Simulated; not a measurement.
# Na₃PaF₈

Computed with an electronic-structure code (plane waves, PAW, 420 eV cutoff): PBE, scalar-relativistic, no spin polarisation, 6×6×6 k-mesh, Gaussian smearing of 0.05 eV. The datasets are the program's generated set soft_2.

```
Na Pa F
1.0
    -2.76941    2.76941    5.51685
     2.76941   -2.76941    5.51685
     2.76941    2.76941   -5.51685
Na Pa F
3 1 8
Direct
  0.75000 0.25000 0.50000
  0.25000 0.75000 0.50000
  0.50000 0.50000 0.00000
  0.00000 0.00000 0.00000
  0.34797 0.34797 0.46325
  0.34797 0.88472 0.00000
  0.88472 0.88472 0.53675
  0.88472 0.34797 0.00000
  0.65203 0.11528 0.00000
  0.65203 0.65203 0.53675
  0.11528 0.65203 0.00000
  0.11528 0.11528 0.46325
```

The chain of runs began from a cell as deposited in COD, expanded in volume.

The cell has space group I4/mmm (read at 0.01 Å). In it the stress is 0.00, 0.00, 0.00, 0.00, 0.00, 0.00 GPa and the largest force component 0.000 eV/Å. Each change below starts from this cell, without further relaxation. Stress is in GPa, positive in compression, in the order xx, yy, zz, yz, xz, xy; energies are counted from the cell above.

Task: What happens when atom 5 (F) is moved by 0.12 Å along z?

Result: The energy changes by 37.6 meV per cell, and the force on it along the shift is -0.607 eV/Å (−F/u = 5.06 eV/Å²). Stress: -0.43, -0.43, -1.01, -0.30, -0.30, -0.22. The gap on the mesh goes from 4.25 eV to 4.14 eV.
```tsv
atom	Fx (eV/Å)	Fy	Fz
Na1	0.020	-0.020	-0.004
Na2	-0.020	0.020	-0.004
Na3	-0.012	-0.012	0.040
Pa4	0.116	0.116	0.347
F5	-0.197	-0.197	-0.607
F6	0.025	-0.037	-0.095
F7	0.026	0.026	-0.037
F8	-0.037	0.025	-0.095
F9	-0.027	0.031	0.042
F10	0.070	0.070	0.157
F11	0.031	-0.027	0.042
F12	0.004	0.004	0.213
```
In a harmonic crystal the energy would rise by −½F·u = ½ × 5.06 × 0.12² eV = 36.4 meV, close to the run's value; the rest is anharmonic or numerical.

Task: What happens when atom 3 (Na) is moved by 0.12 Å along z?

Result: The energy changes by 12.1 meV per cell, and the force on it along the shift is -0.201 eV/Å (−F/u = 1.67 eV/Å²). Stress: 0.05, 0.05, 0.01, 0.00, 0.00, 0.00. The gap on the mesh goes from 4.25 eV to 4.24 eV.
| atom | Fx (eV/Å) | Fy | Fz |
| --- | --- | --- | --- |
| Na1 | 0.000 | 0.000 | 0.053 |
| Na2 | 0.000 | 0.000 | 0.053 |
| Na3 | 0.000 | 0.000 | -0.201 |
| Pa4 | 0.000 | 0.000 | -0.265 |
| F5 | 0.015 | 0.015 | 0.049 |
| F6 | -0.015 | 0.015 | 0.049 |
| F7 | -0.015 | -0.015 | 0.049 |
| F8 | 0.015 | -0.015 | 0.049 |
| F9 | -0.024 | 0.024 | 0.041 |
| F10 | 0.024 | 0.024 | 0.041 |
| F11 | 0.024 | -0.024 | 0.041 |
| F12 | -0.024 | -0.024 | 0.041 |
In a harmonic crystal the energy would rise by −½F·u = ½ × 1.67 × 0.12² eV = 12.1 meV, which matches.

Task: What stress follows from an engineering strain of 3 % in xz, atoms carried along?

Result: 0.07, 0.09, 0.08, 0.00, -1.13, 0.00 GPa; the energy changes by 17.8 meV per cell. The gap on the mesh goes from 4.25 eV to 4.24 eV.
| atom | Fx (eV/Å) | Fy | Fz |
| --- | --- | --- | --- |
| Na1 | 0.095 | 0.000 | -0.003 |
| Na2 | -0.095 | 0.000 | 0.003 |
| Na3 | 0.000 | 0.000 | 0.000 |
| Pa4 | 0.000 | 0.000 | 0.000 |
| F5 | -0.077 | -0.072 | -0.086 |
| F6 | -0.086 | 0.086 | 0.097 |
| F7 | -0.086 | -0.086 | 0.097 |
| F8 | -0.077 | 0.072 | -0.086 |
| F9 | 0.086 | -0.086 | -0.097 |
| F10 | 0.077 | 0.072 | 0.086 |
| F11 | 0.077 | -0.072 | 0.086 |
| F12 | 0.086 | 0.086 | -0.097 |
The change of the stress over the strain gives a clamped-atom stiffness of about 38 GPa for this component.
In a harmonic crystal the energy would rise by V(½Cε² − σ₀ε), with σ₀ the stress of the unstrained cell, = 17.9 meV, which matches.

Task: What stress follows from an engineering strain of 2 % in xz, atoms carried along?

Result: 0.03, 0.04, 0.03, 0.00, -0.75, 0.00 GPa; the energy changes by 7.9 meV per cell.
```tsv
atom	Fx (eV/Å)	Fy	Fz
Na1	0.063	0.000	-0.001
Na2	-0.063	0.000	0.001
Na3	0.000	0.000	0.000
Pa4	0.000	0.000	0.000
F5	-0.052	-0.049	-0.059
F6	-0.056	0.056	0.063
F7	-0.056	-0.056	0.063
F8	-0.052	0.049	-0.059
F9	0.056	-0.056	-0.063
F10	0.052	0.049	0.059
F11	0.052	-0.049	0.059
F12	0.056	0.056	-0.063
```
The change of the stress over the strain gives a clamped-atom stiffness of about 38 GPa for this component.
In a harmonic crystal the energy would rise by V(½Cε² − σ₀ε), with σ₀ the stress of the unstrained cell, = 7.9 meV, which matches.

Task: All atoms and the cell are disturbed at random:
```
CELL_PARAMETERS angstrom
-2.78621 2.85620 5.58027
2.80263 -2.82372 5.57221
2.76098 2.79849 -5.56397
ATOMIC_POSITIONS crystal
Na 0.73998 0.25806 0.49805
Na 0.24897 0.75500 0.49402
Na 0.50606 0.50381 0.00590
Pa 0.00553 0.99270 0.00044
F 0.35327 0.35247 0.46930
F 0.35251 0.89070 0.00961
F 0.88747 0.87292 0.52630
F 0.87399 0.34831 0.99868
F 0.65347 0.10397 0.00102
F 0.65446 0.65782 0.53817
F 0.10778 0.64575 0.99289
F 0.11652 0.11848 0.46559
```
Give the energy change, the stress and the forces.

Result: 163.4 meV per cell; stress -2.74, -4.00, -3.14, -0.01, 0.11, 0.14 GPa. The gap on the mesh goes from 4.25 eV to 3.83 eV.
```tsv
atom	Fx (eV/Å)	Fy	Fz
Na1	-0.079	0.085	-0.076
Na2	0.006	0.069	-0.159
Na3	-0.101	0.028	0.040
Pa4	0.828	-0.763	0.534
F5	-0.273	-0.463	-0.327
F6	0.076	-0.246	-0.345
F7	0.518	0.444	-0.263
F8	-0.608	0.578	-0.297
F9	-0.207	0.307	0.356
F10	-0.035	0.172	0.066
F11	0.138	-0.103	0.246
F12	-0.264	-0.108	0.226
```

These numbers lack spin–orbit coupling. The relaxed cell is 5 % larger in volume than the cell of this structure in the Crystallography Open Database (13.38 Å³/atom, 2014).

Timing: 6 timed runs behind this (PBE single point; inputs of 12 atoms) needed 4.3 to 18 s of wall time each (median 7.3 s), on 8 threads (processor not recorded). The program was a development build.
